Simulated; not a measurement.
Runs of the program on MgS3. Symmetry: Pmm2, No. 25, orthorhombic system. Conventional cell: a = 4.231 Å, b = 4.830 Å, c = 3.664 Å, α = 90.00°, β = 90.00°, γ = 90.00°. Around S (site symmetry mm2) lie 2 S at 2.44 Å and 2 Mg at 2.69 Å. S (site symmetry mm2) has 2 S at 2.25 Å and 2 Mg at 2.56 Å as nearest neighbours. S (site symmetry mm2) has 4 S at 2.25 to 2.44 Å as nearest neighbours. Mg (site symmetry mm2) is surrounded by 6 S at 2.56 to 2.91 Å. The cell comes from a database or a generator and needn't be the stable form of this composition.

| task | level | k mesh | cutoff (eV) | points for each segment of the path | pressure (GPa) | V0 of scaled cells (Å³/atom) | B0 (GPa) | largest force (eV/Å) |
| --- | --- | --- | --- | --- | --- | --- | --- | --- |
| band structure | PBEsol | 6 × 6 × 7 | 420 | 14 | (c) | - | - | 0.06 |
| equation of state | LDA | 6 × 6 × 7 | 420 | - | - | 17.83 | (b) | - |
| band structure | LDA | 6 × 6 × 7 | 420 | 14 | (d) | - | - | (a) |
| equation of state | PBEsol | 6 × 6 × 7 | 420 | - | - | 18.26 | 76 | - |
| equation of state | r2SCAN | 6 × 6 × 7 | 500 | - | - | 18.70 | 74 | - |
| band structure | r2SCAN | 6 × 6 × 7 | 500 | 14 | -0.1 | - | - | 0.04 |

Alike in all rows: potentials or basis built-in PAW; no spin polarisation; cell as given; smearing fermi-dirac 0.05 eV.

Fill in the values left out.

(a) 0.05; (b) 80; (c) -1.8; (d) -3.5.

Caveats: the PAW data sets come from PBE, with cores solved anew for the run's functional, which leaves a small shift of forces and pressure; the cell was scaled at fixed shape and fractional positions, which overstates the stiffness of a crystal with free parameters, most of all of layers and chains (some runs).

Not every run made on this cell is shown here.

Wall-clock times with 4 atoms in the input: LDA band structure, 19 s on 2 threads; r2SCAN band structure, 26 s on 2 threads; LDA equation of state, 34 s on 2 threads; PBEsol band structure, 36 s on one thread; PBEsol equation of state, 61 s on one thread; r2SCAN equation of state, 83 s on 2 threads. They ran on Arm Neoverse V1 or Intel Xeon at 2.3 GHz. Each time covers all that its run computed. The hosts were shared, and the program was a development build.
